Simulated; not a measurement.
A 16-atom cell of CuSe2Cl (P2_1/c) from a materials database at its r2SCAN+rVV10 geometry, run in a PAW code at 2 levels of theory. No magnetic order and no zero-point or thermal motion.

The PBE+SOC input:
```yaml
crystal:
  lattice:
    - [7.6769841414, 0.0, -0.0915467702]
    - [0.0, 4.7965470808, 0.0]
    - [-4.9702658479, 0.0, 10.1686073568]
  atoms:
    - { symbol: Cu, position: [0.8227115676, 0.6652843482, 0.7522316453] }
    - { symbol: Cu, position: [0.1772884324, 0.1652843482, 0.7477683547] }
    - { symbol: Cu, position: [0.1772884324, 0.3347156518, 0.2477683547] }
    - { symbol: Cu, position: [0.8227115676, 0.8347156518, 0.2522316453] }
    - { symbol: Se, position: [0.7051531384, 0.5000410566, 0.3505356841] }
    - { symbol: Se, position: [0.2948468616, 4.10566e-05, 0.1494643159] }
    - { symbol: Se, position: [0.2948468616, 0.4999589434, 0.6494643159] }
    - { symbol: Se, position: [0.7051531384, 0.9999589434, 0.8505356841] }
    - { symbol: Se, position: [0.4231714116, 0.6723872211, 0.3460911323] }
    - { symbol: Se, position: [0.5768285884, 0.1723872211, 0.1539088677] }
    - { symbol: Se, position: [0.5768285884, 0.3276127789, 0.6539088677] }
    - { symbol: Se, position: [0.4231714116, 0.8276127789, 0.8460911323] }
    - { symbol: Cl, position: [0.0943216303, 0.4167542099, 0.8871423652] }
    - { symbol: Cl, position: [0.9056783697, 0.9167542099, 0.6128576348] }
    - { symbol: Cl, position: [0.9056783697, 0.5832457901, 0.1128576348] }
    - { symbol: Cl, position: [0.0943216303, 0.0832457901, 0.3871423652] }
kpoints:
  mp_grid: { grid: [4, 6, 4] }
  band_path:
    path:
      - [0.0, 0.0, 0.0]
      - [0.0, 0.5, 0.0]
      - [0.0, 0.5, 0.5]
      - [0.0, 0.0, 0.5]
      - [-0.5, 0.0, 0.5]
      - [-0.5, 0.5, 0.5]
      - [-0.5, 0.5, 0.0]
      - [-0.5, 0.0, 0.0]
      - [0.427083, 0.0, 0.390625]
      - [-0.4, 0.0, 0.4]
    npoints: 1
hamiltonian:
  xc: pbe
scf:
  occupations: { method: fermi_dirac, width: 0.02 }
  n_extra_bands: 16
magnetization:
  noncollinear: true
  spin_orbit: true
output:
  forces: true
  stress: true
  eigenvalues: true
```

Main results, then, where recorded, the levels near the gap in eV from the Fermi energy (columns number the bands from 0), one row a point of the path (Γ, Z, D, B, A, E, C₂, Y₂, (0.427, 0, 0.391), Γ–A (0.80)):
```
Crystal: 16 atoms, lattice volume = 372.256 Å³
Symmetry: 4 space group operations + 4 with time reversal
Magnetic group: BNS 14.76 (UNI 83)
```
```
Basis set: ecut = 420 eV, 7261 PW (Γ)
Bands: 248, of which v1, the nominal top of the filled ones, is band 232 counted from 1 (231 counted from 0)
k-points: 40 of 96
Free energy (F): -74578.505382 eV
Fermi energy:    7.114244 eV
--- Forces (eV/Å), atoms counted from 1 ---
  atom   1  Cu      0.03064      0.00528    -0.00597
  atom   2  Cu    -0.03064      0.00528      0.00597
  atom   3  Cu    -0.03064    -0.00528      0.00597
  atom   4  Cu      0.03064    -0.00528    -0.00597
  atom   5  Se      0.15419    -0.06089      0.13156
  atom   6  Se    -0.15419    -0.06089    -0.13156
  atom   7  Se    -0.15419      0.06089    -0.13156
  atom   8  Se      0.15419      0.06089      0.13156
  atom   9  Se    -0.16742      0.06472      0.13451
  atom  10  Se      0.16742      0.06472    -0.13451
  atom  11  Se      0.16742    -0.06472    -0.13451
  atom  12  Se    -0.16742    -0.06472      0.13451
  atom  13  Cl      0.01723    -0.00543      0.09023
  atom  14  Cl    -0.01723    -0.00543    -0.09023
  atom  15  Cl    -0.01723      0.00543    -0.09023
  atom  16  Cl      0.01723      0.00543      0.09023
--- Stress (GPa, compression-positive) ---
        3.191427       0.000000       0.003646
        0.000000       2.784579       0.000000
        0.003646       0.000000       2.534463
  P = ⅓ Tr σ = 2.8368 GPa (28.368 kbar)
```

With PBE+SOC the valence top lies at k = (0.427, 0, 0.391) and the conduction bottom at Γ, 0.61 eV higher; the smallest vertical gap, at Γ–A (0.80 of the way from Γ), is 0.75 eV.

r2SCAN. Against the first input these blocks differ (the band path and keys that only write files left aside):
```yaml
hamiltonian:
  xc: r2scan
scf:
  occupations: { method: fixed }
  n_extra_bands: 8
```
(magnetization left out)

```
Basis set: ecut = 500 eV, 9455 PW (Γ)
Bands: 124, of which v1, the nominal top of the filled ones, is band 116 counted from 1 (115 counted from 0)
k-points: 40 of 96
Free energy (F): -74689.877954 eV
Fermi energy:    6.548189 eV
--- Forces (eV/Å), atoms counted from 1 ---
  atom   1  Cu    -0.00092      0.00324    -0.00170
  atom   2  Cu      0.00092      0.00324      0.00170
  atom   3  Cu      0.00092    -0.00324      0.00170
  atom   4  Cu    -0.00092    -0.00324    -0.00170
  atom   5  Se    -0.03613      0.01191    -0.02385
  atom   6  Se      0.03613      0.01191      0.02385
  atom   7  Se      0.03613    -0.01191      0.02385
  atom   8  Se    -0.03613    -0.01191    -0.02385
  atom   9  Se      0.03335    -0.01083    -0.02336
  atom  10  Se    -0.03335    -0.01083      0.02336
  atom  11  Se    -0.03335      0.01083      0.02336
  atom  12  Se      0.03335      0.01083    -0.02336
  atom  13  Cl      0.00273    -0.00311    -0.01157
  atom  14  Cl    -0.00273    -0.00311      0.01157
  atom  15  Cl    -0.00273      0.00311      0.01157
  atom  16  Cl      0.00273      0.00311    -0.01157
--- Stress (GPa, compression-positive) ---
        0.872089       0.000000      -0.000299
        0.000000       0.968702       0.000000
       -0.000299       0.000000       0.944799
  P = ⅓ Tr σ = 0.9285 GPa (9.285 kbar)
```
```tsv
band_113	band_114	band_115	band_116	band_117	band_118
-0.433	-0.327	-0.126	0.719	1.226	1.648
-0.348	-0.163	-0.163	1.435	1.435	2.269
-0.430	-0.261	-0.261	1.584	1.584	2.215
-0.459	-0.178	-0.178	1.075	1.075	1.790
-0.473	-0.014	-0.014	0.909	0.909	1.647
-0.289	-0.266	-0.266	1.636	1.636	2.091
-0.386	-0.299	-0.299	1.390	1.390	2.250
-0.340	-0.041	0.000	1.082	1.477	1.494
-0.404	-0.067	0.008	0.967	0.979	1.566
-0.369	-0.086	-0.005	0.868	0.970	1.679
```

With r2SCAN the valence top lies at k = (0.427, 0, 0.391) and the conduction bottom at Γ, 0.71 eV higher; the smallest vertical gap, at Γ, is 0.84 eV. The mean pressure at these positions is +0.93 GPa, compression counted positive.

Totals of different functionals, or with and without spin-orbit coupling, can't be compared.

Only the levels marked +SOC include spin-orbit coupling.

Timing: 5 timed runs behind this (inputs of 16 atoms) needed 7.4 to 48 s of wall time each (median 17 s), on one NVIDIA H100 GPU, with 2 threads of AMD EPYC 7R13 (Zen 3). Of these: r2SCAN single point, 7.4 s; PBE band structure, 7.9 s; r2SCAN+rVV10 relaxation, 31 s. The times give a sense of scale, and aren't a controlled comparison. The hosts were shared with other jobs. The program was a development build.
